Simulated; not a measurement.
Crystal: SrNbO3.

```
CELL_PARAMETERS angstrom
4.06969 0.00000 0.00000
0.00000 4.06969 0.00000
0.00000 0.00000 4.06969
ATOMIC_POSITIONS crystal
Nb 0.00000 0.00000 0.00000
Sr 0.50000 0.50000 0.50000
O 0.50000 0.00000 0.00000
O 0.00000 0.00000 0.50000
O 0.00000 0.50000 0.00000
```

The cell comes from a database or a generator and needn't be the stable form of this composition.

Base run:

* Program: an electronic-structure code
* Functional: r2SCAN
* Potentials or basis: all-electron LAPW, scalar-relativistic
* Cutoff: 350 eV (chosen from the basis error)
* Basis error allowed: 0.002 eV/atom
* k mesh: 7 × 7 × 7
* Occupations: fermi-dirac, width 0.05 eV
* Spin: no spin polarisation

Its results: pressure -4.5 GPa.

Question: The run is repeated on the same cell with these changes: functional from r2SCAN to LDA. What comes out?

Answer: Pressure -11.2 GPa.

Caveats: an odd number of electrons without spin polarisation forces a metal; a magnetic or distorted state may lie lower.

Wall-clock times with 5 atoms in the input: LDA band structure, 16 s; r2SCAN band structure, 18 s. They ran on 4 threads of Arm Neoverse V1. This isn't a like-for-like benchmark. The hosts were shared with other jobs. The program was a development build.
